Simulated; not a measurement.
Input and command of a plane-wave DFT calculation:

```yaml
crystal:
  lattice:
    - [3.3334196119, 0.0, 0.0]
    - [-1.666709806, 2.8868260654, 0.0]
    - [0.0, 0.0, 5.5668434165]
  atoms:
    - { symbol: Li, position: [0.6666666667, 0.3333333333, 0.3813562462] }
    - { symbol: Li, position: [0.3333333333, 0.6666666667, 0.6186437538] }
    - { symbol: Zr, position: [0.0, 0.0, 0.0] }
    - { symbol: "N", position: [0.6666666667, 0.3333333333, 0.7798349598] }
    - { symbol: "N", position: [0.3333333333, 0.6666666667, 0.2201650402] }
basis:
  ecutwfc: 500
kpoints:
  mp_grid: { grid: [9, 9, 6] }
hamiltonian:
  xc: r2scan
scf:
  occupations: { method: gaussian, width: 0.02 }
output:
  forces: true
  stress: true
  eigenvalues: true
relax:
  adjacent_minimum: "off"
  f_tol: 0.01
  max_steps: 30
  cell: { stress_tol: 0.1, fix: [volume] }
```

```bash
dft run input.yaml --threads 1 --pin off --max-ram 2560MiB --backend cpu --events-out ev --progress --plain --runs-dir out
```

Processor: AMD EPYC 9R14 (Zen 4), 1 thread, on a host shared with other jobs.

Q: How long does it run, and how much memory does it take?

A: About 25 s on 1 thread of AMD EPYC 9R14 (Zen 4) (shared host), peak memory 0.57 GiB. It solves 19 bands at 62 k points (the mesh reduced by the symmetry that the task leaves, which can be less than the crystal's) with about 1329 plane waves, in 33 SCF iterations over 6 ionic steps.
